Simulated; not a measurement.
# InRh: equation of state with LDA

InRh:

```xyz
2
Lattice="3.1960 0.0000 0.0000 0.0000 3.1960 0.0000 0.0000 0.0000 3.1960" Properties=species:S:1:pos:R:3 pbc="T T T"
In    1.5980    1.5980    1.5980
Rh    0.0000    0.0000    0.0000
```

- Program: an electronic-structure code
- Task: equation of state
- Functional: LDA
- Potentials or basis: built-in PAW
- Cutoff: 420 eV
- Density cutoff: 1680 eV
- k mesh: 8 × 8 × 8
- Occupations: fermi-dirac, width 0.05 eV
- Spin: no spin polarisation

* Equilibrium volume: 15.78 Å³/atom
* Bulk modulus: 190 GPa
* Pressure derivative of the bulk modulus: 5.2

Energy against volume, from the lowest point:
| volume (Å³/atom) | energy (meV/atom) |
| --- | --- |
| 15.343 | 7.18 |
| 15.670 | 0.00 |
| 15.996 | 1.19 |
| 16.323 | 9.74 |
| 16.649 | 24.77 |
| 16.976 | 45.49 |
| 17.302 | 71.21 |

All runs of the series together: 30 s on 2 threads of Intel(R) Xeon(R) Processor @ 2.50GHz (Skylake/Cascade Lake), on a shared host.

LDA usually gives volumes a few per cent too small. Zero-point motion and thermal expansion aren't in these numbers.
